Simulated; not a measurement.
PtS:

```
CELL_PARAMETERS angstrom
3.49446 0.00000 0.00000
0.00000 3.49446 0.00000
0.00000 0.00000 6.11629
ATOMIC_POSITIONS crystal
Pt 0.00000 0.50000 0.00000
Pt 0.50000 0.00000 0.50000
S 0.00000 0.00000 0.25000
S 0.00000 0.00000 0.75000
```

The cell comes from a database or a generator and needn't be the stable form of this composition.

Base run:

| Property | Result |
| --- | --- |
| Program | unnamed code |
| Functional | r2SCAN |
| Potentials or basis | built-in PAW |
| Cutoff | 500 eV |
| Density cutoff | 2000 eV |
| k mesh | 8 × 8 × 5 |
| Occupations | fermi-dirac, width 0.05 eV |
| Spin | no spin polarisation |

Its results: band gap on the k mesh 0.78 eV, direct; pressure -0.1 GPa.

Task: After a change of settings the same cell gave: band gap on the k mesh 0.42 eV, direct; pressure -3.0 GPa. Which change was it?
A. functional from r2SCAN to BLYP; cutoff from 500 eV to 420 eV; density cutoff from 2000 eV to 1680 eV
B. functional from r2SCAN to PBEsol; cutoff from 500 eV to 420 eV; density cutoff from 2000 eV to 1680 eV
C. k mesh from 8 × 8 × 5 to 6 × 6 × 4; spin from no spin polarisation to spin-orbit coupling, no magnetisation; potential files from those of the base run to others of the same set
D. k mesh from 8 × 8 × 5 to 8 × 8 × 4; occupations from fermi-dirac, width 0.05 eV to fixed; potential files from those of the base run to others of the same set

Result: B.

r2SCAN gives the wider gap, since meta-GGAs in the generalised Kohn-Sham scheme recover part of the derivative discontinuity.

Caveats: spin-orbit coupling is left out, which moves the levels of the heavy elements; the PAW data sets come from PBE, with cores solved anew for the run's functional, which leaves a small shift of forces and pressure.

Not every run made on this cell is shown here.

Run times: 12 timed runs behind this (inputs of 4 atoms) needed 4.6 s to 6.7 min of wall time each (median 34 s), on 1 to 2 threads of various AMD EPYC and Intel Xeon processors, plus one NVIDIA H100 GPU for 6 of the runs. Among them: BLYP band structure, 9.3 s on one thread; r2SCAN band structure (2 runs), 4.6 to 30 s each on 2 threads; PBEsol band structure, 19 s on 2 threads; r2SCAN band structure with spin-orbit coupling, 2.5 min on one thread. Each time covers all that its run computed. The hosts were shared, and the program was a development build.
